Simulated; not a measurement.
## Strain response of HfB

Level of theory: DFT PBEsol, scalar-relativistic, plane waves, PAW. Settings: 420 eV cutoff, 16×16×12 k-mesh, Gaussian smearing of 0.10 eV, no spin polarisation.

Reference structure (relaxed):

```yaml
crystal:
  lattice:
    - [2.39395, 2.39395, 0.00000]
    - [-2.39395, 2.39395, 0.00000]
    - [0.00000, 0.00000, 4.78790]
  atoms:
    - { symbol: Hf, position: [0.50000, 0.50000, 0.00000] }
    - { symbol: Hf, position: [0.00000, 0.00000, 0.50000] }
    - { symbol: B, position: [0.00000, 0.00000, 0.00000] }
    - { symbol: B, position: [0.50000, 0.50000, 0.50000] }
```

Deformation: shear that moves c along a by the strain times its height over the a-b plane, the cell held and the atoms relaxed, all within the symmetry that the strain leaves. Energies are extrapolated to zero smearing.

Spin–orbit coupling is left out, which can shift energies with elements as heavy as these.

Q: Give the structure at +1.5 %.

A:
```yaml
crystal:
  lattice:
    - [2.39395, 2.39395, 0.00000]
    - [-2.39395, 2.39395, 0.00000]
    - [0.05078, 0.05078, 4.78790]
  atoms:
    - { symbol: Hf, position: [0.50000, 0.50000, 0.00000] }
    - { symbol: Hf, position: [0.00000, 0.00000, 0.50000] }
    - { symbol: B, position: [0.00000, 0.00000, 0.00000] }
    - { symbol: B, position: [0.50000, 0.50000, 0.50000] }
```
Space group C2/m (12), 0.6 meV/atom over the relaxed crystal.

Timing: 6 of the runs behind this (PBEsol single point; inputs of 4 atoms) needed 47 s to 3 min of wall time each (median 2.2 min), on one thread of Arm Neoverse N1. Launch command: `dft run input.yaml --threads 1 --pin off --max-ram 2560MiB --backend cpu --events-out ev --progress --plain --runs-dir out`. The hosts were shared, so the times are rough. The program was a development build.
